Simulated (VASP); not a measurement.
MgAl2C2:

```
Al Mg C
1.0
     3.37700    0.00000    0.00000
    -1.68850    2.92457    0.00000
     0.00000    0.00000    5.81700
Al Mg C
2 1 2
Direct
  0.66667 0.33333 0.62270
  0.33333 0.66667 0.37730
  0.00000 0.00000 0.00000
  0.66667 0.33333 0.26540
  0.33333 0.66667 0.73460
```

| Property | Result |
| --- | --- |
| Program | VASP 6.6.1 |
| Task | relaxation of cell and atoms |
| Functional | PBEsol |
| Potentials or basis | VASP PAW PBE potentials, release 64 (Al, Mg, C) |
| Cutoff | 600 eV |
| k mesh | 7 × 7 × 4 |
| Occupations | fermi-dirac, width 0.05 eV |
| Spin | no spin polarisation |

At the start: pressure 0.5 GPa; volume 11.49 Å³/atom.

Task: Where does the relaxation end?

Result: Over 10 steps the energy falls by 97.8 meV/atom and the volume is 11.38 Å³/atom (-0.9 %); space group P-3m1 (No. 164, to 0.05 Å).

The path:
| step | energy change (eV) | largest force (eV/Å) | pressure (GPa) | volume (Å³) |
| --- | --- | --- | --- | --- |
| 1 | 0.0000 | 3.0574 | 0.50 | 57.45 |
| 2 | -0.4804 | 0.1281 | -1.70 | 57.75 |
| 3 | -0.4807 | 0.1524 | -1.72 | 57.75 |
| 4 | -0.4864 | 0.1684 | 0.96 | 56.72 |
| 5 | -0.4869 | 0.1647 | 0.34 | 56.94 |
| 6 | -0.4888 | 0.0501 | 0.08 | 56.95 |
| 7 | -0.4891 | 0.0200 | -0.03 | 56.96 |
| 8 | -0.4891 | 0.0205 | -0.04 | 56.96 |
| 9 | -0.4892 | 0.0034 | -0.03 | 56.93 |
| 10 | -0.4892 | 0.0030 | -0.02 | 56.92 |

Final structure:
```yaml
crystal:
  lattice:
    - [3.37553, 0.00000, 0.00000]
    - [-1.68776, 2.92329, 0.00000]
    - [0.00000, 0.00000, 5.76845]
  atoms:
    - { symbol: Al, position: [0.66667, 0.33333, 0.65012] }
    - { symbol: Al, position: [0.33333, 0.66667, 0.34988] }
    - { symbol: Mg, position: [0.00000, 0.00000, 0.00000] }
    - { symbol: C, position: [0.66667, 0.33333, 0.26913] }
    - { symbol: C, position: [0.33333, 0.66667, 0.73087] }
```

Caveat: the PAW data sets were made with another functional, which shifts forces and pressure a little.

Cost: the PBEsol cell relaxation behind this (5 atoms in its input) took 86 s of wall time on one MPI rank of Intel Xeon Platinum 8488C (Sapphire Rapids). The command was `mpirun -np 1 vasp_std > vasp.out`. The host was shared, so the time is rough.
